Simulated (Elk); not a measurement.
**NaH under changes of volume**

One of the cells (14.527 Å³/atom); the others are scaled copies at fixed shape and fractional positions:

```
Na H
1.0
     0.00000    2.44000    2.44000
     2.44000    0.00000    2.44000
     2.44000    2.44000    0.00000
Na H
1 1
Direct
  0.00000 0.00000 0.00000
  0.50000 0.50000 0.50000
```

- Program: Elk 11.2.3 (patched build)
- Functional: PBEsol
- Potentials or basis: APW+lo converged
- rgkmax: 10
- k mesh: 9 × 9 × 9
- Occupations: fermi-dirac, width 0.05 eV
- Spin: no spin polarisation

| volume (Å³/atom) | energy over the lowest point (meV/atom) | gap on the mesh (eV) |
| --- | --- | --- |
| 13.655 | 0.00 | 3.93 |
| 13.946 | 0.16 | 3.89 |
| 14.236 | 1.18 | 3.86 |
| 14.527 | 2.97 | 3.82 |
| 14.817 | 5.47 | 3.79 |
| 15.108 | ? | ? |
| 15.398 | 12.32 | 3.72 |

What does the run at 15.108 Å³/atom give?

Energy over the lowest point 8.61 meV/atom; gap on the mesh 3.75 eV.

Worked out: A Birch-Murnaghan fit of order 3 (a polynomial in V^(-2/3)) to the other rows has its minimum at 13.75 Å³/atom with B0 = V·E''(V) = 24 GPa and B' = 3.7. It gives 8.61 meV/atom at 15.108 Å³/atom, against the run's 8.61. A straight line through the other rows of the gap, of slope -1.73 eV per unit of ln V, gives 3.75 eV, against the run's 3.75.

Energies are extrapolated to zero smearing.

Caveats: an odd mesh through Γ misses points on the zone boundary, where band edges often lie.

Time and hardware: 7 timed runs behind this (PBEsol equation of state; inputs of 2 atoms) took 54 to 66 s of wall time each (median 62 s), on 2 threads of Arm Neoverse V2. Launch command: `OMP_NUM_THREADS=2 elk`. The hosts were shared with other jobs, which can slow a run.
